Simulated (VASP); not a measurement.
# CoH (Fm-3m) in VASP: a series of runs, part 2 of 2

VASP 6.6.1.

**3. Relaxation of cell and atoms, PBE, collinear spin, typed start**

This run uses another cell than the first one, of 6.26 Å³/atom, 0.985 times its volume.

Input file INCAR:

```
ALGO = Normal
EDIFF = 1E-6
EDIFFG = -0.04
ENCUT = 600
GGA = PE
IBRION = 2
ISIF = 3
ISMEAR = 0
ISPIN = 2
LASPH = T
LCHARG = F
LMAXMIX = 4
LORBIT = 11
LREAL = F
LWAVE = F
MAGMOM = 1.3 0
NELM = 150
NSW = 60
PREC = Accurate
SIGMA = 0.1
```

Input file KPOINTS:

```
k-points
0
Gamma
  8 8 8
```

Input file POSCAR:

```
CoH
1.0
    0.0000000000      1.8429620000      1.8429620000
    1.8429620000      0.0000000000      1.8429620000
    1.8429620000      1.8429620000      0.0000000000
Co H
1 1
Direct
    0.0000000000      0.0000000000      0.0000000000
    0.5000000000      0.5000000000      0.5000000000
```

Potentials or basis: VASP PAW PBE potentials, release 64 (Co, H).

Run with:

```
> cat potpaw_PBE.64/Co/POTCAR potpaw_PBE.64/H/POTCAR > POTCAR
> mpirun -np 1 vasp_std > vasp.out
```

OUTCAR:

```text
EDIFF = 1E-6
   EDIFFG = -0.04
   ENCUT = 600
   GGA = PE
   IBRION = 2
   ISIF = 3
   ISMEAR = 0
   ISPIN = 2
   LASPH = T
   LORBIT = 11
   LREAL = F
   NELM = 150
   NSW = 60
   PREC = Accurate

 ion  position               nearest neighbor table
   1  0.000  0.000  0.000-   2 1.84   2 1.84   2 1.84   2 1.84   2 1.84   2 1.84
   2  0.500  0.500  0.500-   1 1.84   1 1.84   1 1.84   1 1.84   1 1.84   1 1.84

  LATTYP: Found a face centered cubic cell.
 ALAT       =     3.6859240000

  Lattice vectors:

 A1 = (   0.0000000000,   1.8429620000,   1.8429620000)
 A2 = (   1.8429620000,   0.0000000000,   1.8429620000)
 A3 = (   1.8429620000,   1.8429620000,   0.0000000000)

Analysis of symmetry for initial positions (statically):
=====================================================================
 Subroutine PRICEL returns:
 Original cell was already a primitive cell.

 Routine SETGRP: Setting up the symmetry group for a
 face centered cubic supercell.

 Subroutine GETGRP returns: Found 48 space group operations
 (whereof 48 operations were pure point group operations)
 out of a pool of 48 trial point group operations.

The static configuration has the point symmetry O_h .

Analysis of symmetry for dynamics (positions and initial velocities):
=====================================================================
 Subroutine PRICEL returns:
 Original cell was already a primitive cell.

 Routine SETGRP: Setting up the symmetry group for a
 face centered cubic supercell.

 Subroutine GETGRP returns: Found 48 space group operations
 (whereof 48 operations were pure point group operations)
 out of a pool of 48 trial point group operations.

The dynamic configuration has the point symmetry O_h .

Analysis of structural, dynamic, and magnetic symmetry:
=====================================================================
 Subroutine PRICEL returns:
 Original cell was already a primitive cell.

 Routine SETGRP: Setting up the symmetry group for a
 face centered cubic supercell.

[... 513 lines left out ...]
      2       5.6399      1.00000
      3       7.0605      1.00000
      4       7.8696      1.00000
      5       9.0571      1.00000
      6      10.3952      0.00010
      7      14.1462      0.00000
      8      19.6016      0.00000
      9      23.4452      0.00000
     10      29.4205      0.00000

 [... further k-points ...]

 spin component 2

 k-point     1 :       0.0000    0.0000    0.0000
  band No.  band energies     occupation
      1      -2.3266      1.00000
      2       8.7494      1.00000
      3       8.7494      1.00000
      4       8.7494      1.00000
      5       9.5928      1.00000
      6       9.5928      1.00000
      7      24.6328      0.00000
      8      30.3404      0.00000
      9      31.0311      0.00000
     10      31.0311      0.00000
[... 287 lines left out ...]
 k-point    24 :      -0.3750    0.2500    0.1250
  band No.  band energies     occupation
      1       3.2724      1.00000
      2       6.4130      1.00000
      3       8.1057      1.00000
      4       8.9396      1.00000
      5      10.4974      0.00000
      6      11.4637      0.00000
      7      14.9228      0.00000
      8      19.8557      0.00000
      9      23.6901      0.00000
     10      29.5379      0.00000

 [... further k-points ...]

------------------------ aborting loop because EDIFF is reached ----------------------------------------

  FORCE on cell =-STRESS in cart. coord.  units (eV):
  Direction    XX          YY          ZZ          XY          YZ          ZX
  --------------------------------------------------------------------------------------
  -------------------------------------------------------------------------------------
  Total       -0.0472308     -0.0472308     -0.0472308      0.0000000      0.0000000      0.0000000
  in kB       -5.9470672     -5.9470672     -5.9470672      0.0000000      0.0000000      0.0000000
  external PRESSURE =      -5.9470672 kB  Pullay stress =       0.0000000 kB

 VOLUME and BASIS-vectors are now :
 -----------------------------------------------------------------------------
  energy-cutoff  :      600.00
  volume of cell :       12.72
      direct lattice vectors                 reciprocal lattice vectors
     0.000000000  1.852966776  1.852966776    -0.269837542  0.269837542  0.269837542
     1.852966776  0.000000000  1.852966776     0.269837542 -0.269837542  0.269837542
     1.852966776  1.852966776  0.000000000     0.269837542  0.269837542 -0.269837542

 POSITION                                       TOTAL-FORCE (eV/Angst)
 -----------------------------------------------------------------------------------
      0.00000      0.00000      0.00000        -0.000000      0.000000      0.000000
      1.85297      1.85297      1.85297         0.000000     -0.000000     -0.000000
 -----------------------------------------------------------------------------------
    total drift:                                0.000000     -0.000000     -0.000000

  FREE ENERGIE OF THE ION-ELECTRON SYSTEM (eV)
  ---------------------------------------------------
  free  energy   TOTEN  =       -10.3772776504 eV

  energy  without entropy=      -10.3712234872  energy(sigma->0) =      -10.37425057

 reached required accuracy - stopping structural energy minimisation

 total charge

# of ion       s       p       d       tot
------------------------------------------
    1        0.394   0.524   7.424   8.342
    2        0.505   0.040   0.000   0.545
--------------------------------------------------
tot          0.899   0.564   7.424   8.886

 magnetization (x)

# of ion       s       p       d       tot
------------------------------------------
    1       -0.008  -0.021   1.266   1.237
    2       -0.006  -0.003   0.000  -0.010
--------------------------------------------------
tot         -0.014  -0.024   1.266   1.227
```

OSZICAR:

```text
N       E                     dE             d eps       ncg     rms          rms(c)
DAV:   1     0.309130224096E+02    0.30913E+02   -0.50635E+03  1176   0.130E+03
DAV:   2    -0.106635498927E+02   -0.41577E+02   -0.39443E+02  1180   0.188E+02
[... 14 lines left out ...]
DAV:   1    -0.104066235821E+02   -0.30748E-01   -0.54793E-01  1268   0.124E+01    0.135E+00
DAV:   2    -0.103852438715E+02    0.21380E-01   -0.37393E-01  1264   0.890E+00    0.717E-01
DAV:   3    -0.103781252414E+02    0.71186E-02   -0.50356E-02  1248   0.345E+00    0.329E-01
DAV:   4    -0.103775727865E+02    0.55245E-03   -0.28830E-04  1298   0.180E-01    0.133E-01
DAV:   5    -0.103772712280E+02    0.30156E-03   -0.39151E-04  1594   0.159E-01    0.285E-02
DAV:   6    -0.103772770469E+02   -0.58190E-05   -0.12670E-05  1294   0.464E-02    0.884E-03
DAV:   7    -0.103772776504E+02   -0.60344E-06   -0.14999E-06   710   0.194E-02
   2 F= -.10377278E+02 E0= -.10374251E+02  d E =-.140255E-02  mag=     1.2007
```

CONTCAR:

```text
CoH
   1.00000000000000
     0.0000000000000000    1.8529667756137143    1.8529667756137143
     1.8529667756137143    0.0000000000000000    1.8529667756137143
     1.8529667756137143    1.8529667756137143    0.0000000000000000
  Co              H
     1     1
Direct
     0.0000000000000000    0.0000000000000000    0.0000000000000000
     0.5000000000000000    0.5000000000000000    0.5000000000000000

  0.00000000E+00  0.00000000E+00  0.00000000E+00
  0.00000000E+00  0.00000000E+00  0.00000000E+00
```

Run time: 9.4 s. Hardware: 1 thread of Intel Xeon 6975P-C (Granite Rapids), shared host; peak memory 0.15 GiB.

What came out:

```yaml
Free_energy: -10.3773 eV
Relaxed_volume: 6.36 Å³/atom
Relaxed_cell: a = 2.620 Å, b = 2.620 Å, c = 2.620 Å, α = 60.00°, β = 60.00°, γ = 60.00°
Space_group_after_relaxing_to_0.05_Å: Fm-3m (No. 225)
Energy_gained_by_relaxing: 0.7 meV/atom
Ionic_steps: 2
Pressure_after_relaxing: -0.6 GPa
Band_gap_on_the_k_mesh: none (metal or under the smearing width)
Net_moment: 1.20 μB per cell
Site_moments: Co +1.24; H -0.01 μB
Valence_electrons_inside_the_program's_atomic_spheres: Co 8.34; H 0.55
```

The path:
```csv
step,energy change (eV),largest force (eV/Å),pressure (GPa),volume (Å³)
1,0.0000,0.0000,2.88,12.52
2,-0.0014,0.0000,-0.59,12.72
```

Final structure:
```xyz
2
Lattice="0.0000 1.8530 1.8530 1.8530 0.0000 1.8530 1.8530 1.8530 0.0000" Properties=species:S:1:pos:R:3 pbc="T T T"
Co    0.0000    0.0000    0.0000
H     1.8530    1.8530    1.8530
```

Caveat: the k mesh is coarse (spacing up to 0.37 Å⁻¹), so the values aren't converged.

**4. Single point, PBE, collinear spin, typed start**

This run uses another cell than the first one, of 6.26 Å³/atom, 0.985 times its volume.

Input file INCAR:

```
PREC = Accurate ; ENCUT = 520
EDIFF = 1E-7 ; ISMEAR = 0
SIGMA = 0.1 ; LREAL = F
LASPH = T ; NELM = 150
ALGO = Normal ; ISIF = 2
LWAVE = F ; LCHARG = F
ISPIN = 2 ; MAGMOM = 3 0
LORBIT = 11 ; LMAXMIX = 4
GGA = PE ; NBANDS = 16
```

Input file KPOINTS:

```
Automatic mesh
0
Gamma
  8 8 8
```

POSCAR is that of step 3.

Run with:

```
> cat potpaw_PBE.64/Co/POTCAR potpaw_PBE.64/H/POTCAR > POTCAR
> mpirun -np 1 vasp_std > vasp.out
```

It took 7.7 s on 1 thread of Intel Xeon 6975P-C (Granite Rapids), shared host; peak memory 0.13 GiB.

Results (log left out):

```
Free energy                                           : -10.3755 eV
Pressure                                              : 2.8 GPa
Band gap on the k mesh                                : none (metal or under the smearing width)
Net moment                                            : 1.18 μB per cell
Site moments                                          : Co +1.22; H -0.01 μB
Valence electrons inside the program's atomic spheres : Co 8.38; H 0.55
```

Levels at points of the mesh, in eV from the Fermi level:
Spin up:
| k point | band 2 | band 3 | band 4 | band 5 | band 6 | band 7 | band 8 | band 9 | band 10 | band 11 |
| --- | --- | --- | --- | --- | --- | --- | --- | --- | --- | --- |
| (0.00, 0.00, 0.00) | -2.75 | -2.75 | -2.75 | -1.63 | -1.63 | 14.71 | 20.57 | 21.09 | 21.09 | 21.09 |
| (0.50, 0.00, 0.00) | -5.48 | -2.89 | -2.89 | -0.97 | -0.97 | 3.87 | 12.48 | 20.90 | 20.90 | 22.02 |
| (0.50, 0.50, 0.00) | -4.48 | -0.93 | -0.81 | -0.81 | 0.37 | 3.76 | 10.97 | 10.97 | 14.77 | 17.01 |
Spin down:
```csv
k point,band 1,band 2,band 3,band 4,band 5,band 6,band 7,band 8,band 9
"(0.00, 0.00, 0.00)",-12.60,-1.43,-1.43,-1.43,-0.56,-0.56,14.70,20.32,21.09
"(0.50, 0.00, 0.00)",-6.67,-4.84,-1.82,-1.82,0.40,0.40,4.78,12.39,21.10
"(0.50, 0.50, 0.00)",-8.03,-3.42,0.20,0.34,0.72,0.72,4.57,11.03,11.03
```

Caveat: the k mesh is coarse (spacing up to 0.37 Å⁻¹), so the values aren't converged.

**5. Overview**

```csv
task,cell,cutoff (eV),gap on the mesh (eV),pressure (GPa),moment (μB)
single point,"Fm-3m, 6.36 Å³/atom",520,none,-0.5,1.20
relaxation of cell and atoms,relaxed,600,none,-0.6,1.20
single point,"Fm-3m, 6.26 Å³/atom",520,none,2.8,1.18
```

Alike in all rows: level PBE; potentials or basis VASP PAW PBE potentials, release 64 (Co, H); spin collinear, typed start; k mesh 8 × 8 × 8; smearing gaussian 0.1 eV; the mesh is coarse, so values aren't converged.

Caveats: all runs use coarse meshes.

Absolute energies hang on the potentials; compare differences alone.
